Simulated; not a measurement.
A trial cell of Sn₃P₄ went into the relaxation workflow.

The start is a Materials Project cell of Sn₃P₄, C2 (No. 5).

Space group C2 (No. 5). a = 7.036 Å, b = 5.117 Å, c = 10.880 Å, α = 90.00°, β = 104.73°, γ = 90.00°
```tsv
atom	site	symmetry	x	y	z
Sn	2a	2	0.0000	0.9517	0.0000
Sn	4c	1	0.7060	0.4932	0.6281
P	4c	1	0.7800	0.7425	0.1456
P	4c	1	0.3982	0.9962	0.3109
```

Computed with DFT PBE, scalar-relativistic, plane waves, PAW.

Input of the final relaxation:

```yaml
crystal:
  lattice:
    - [3.51823807, -2.55825496, 0.0]
    - [3.51823807, 2.55825496, 0.0]
    - [-2.76599097, 0.0, 10.52248669]
  atoms:
    - { symbol: Sn, position: [0.048302, 0.951698, 0.0] }
    - { symbol: Sn, position: [0.212749, 0.199173, 0.62805301] }
    - { symbol: Sn, position: [0.800827, 0.787251, 0.37194699] }
    - { symbol: P, position: [0.037508, 0.52245301, 0.14556301] }
    - { symbol: P, position: [0.401952, 0.39438501, 0.310902] }
    - { symbol: P, position: [0.60561499, 0.598048, 0.689098] }
    - { symbol: P, position: [0.47754699, 0.962492, 0.85443699] }
basis:
  ecutwfc: 420
kpoints:
  mp_grid: { grid: [10, 10, 4] }
hamiltonian:
  xc: pbe
scf:
  occupations: { method: gaussian, width: 0.1 }
output:
  forces: true
  stress: true
  eigenvalues: true
  write_density: true
  write_potential: true
  elf: true
  volumetric_format: npy
relax:
  adjacent_minimum: "off"
  f_tol: 0.01
  max_steps: 80
  cell: { stress_tol: 0.05 }
```

```bash
dft run input.yaml --threads 1 --pin off --max-ram 2560MiB --backend cpu --events-out ev --progress --plain --runs-dir out
```

Last lines of the log:

```
--- Stress (GPa, compression-positive) ---
       -0.097859       0.000000       0.049703
        0.000000       0.018520       0.000000
        0.049703       0.000000      -0.035487
  P = ⅓ Tr σ = -0.0383 GPa (-0.383 kbar)
--- Band table (eV; the first three rows and the last of 117) ---
  k-point 0: bands = ["-13.1630", "-13.1535", "-13.1403", "-13.1377", "-13.1265", "-13.1211", "-13.1198", "-13.1137", "-13.1064", "-13.1062", "-13.1013", "-13.0978", "-13.0969", "-13.0890", "-13.0823", "-4.9415", "-4.0699", "-2.3192", "0.3340", "1.6449", "2.0995", "3.6018", "4.6990", "4.8457", "4.92
  k-point 1: bands = ["-13.1629", "-13.1538", "-13.1407", "-13.1376", "-13.1268", "-13.1201", "-13.1189", "-13.1145", "-13.1077", "-13.1051", "-13.1009", "-13.0977", "-13.0961", "-13.0892", "-13.0834", "-4.8614", "-4.2637", "-1.9652", "-0.2628", "2.0305", "2.2974", "3.5069", "4.4916", "4.5711", "5.0
  k-point 2: bands = ["-13.1629", "-13.1541", "-13.1411", "-13.1375", "-13.1269", "-13.1193", "-13.1175", "-13.1156", "-13.1089", "-13.1037", "-13.0994", "-13.0992", "-13.0953", "-13.0891", "-13.0848", "-4.6966", "-4.5209", "-1.2270", "-1.1332", "2.0836", "2.9549", "3.1531", "4.2949", "4.4682", "5.0
  k-point 116: bands = ["-13.1600", "-13.1519", "-13.1405", "-13.1403", "-13.1372", "-13.1284", "-13.1183", "-13.1181", "-13.1081", "-13.1051", "-13.0964", "-13.0950", "-13.0846", "-13.0759", "-13.0732", "-3.5043", "-3.4774", "-0.7372", "-0.5611", "0.7095", "1.1564", "1.8466", "2.7492", "3.5529", "3
End of that report.
Error: SIGTERM received: cancelled by the caller after 1 completed SCF iterations
```

**Question.** Why is there no result?

**Answer.** The run was cut off at its time limit. It had made 22 ionic steps, with the energy down by 0.066 eV/atom and the largest force component at 0.020 eV/Å. The volume went from 27.1 to 23.7 Å³/atom. The energy had nearly stopped moving, so the surface is flat here and the thresholds are hard to meet. No property of the compound can be read from it.

It took 37 min on 1 thread of Arm Neoverse V1, on a shared host, peak memory 0.82 GiB.
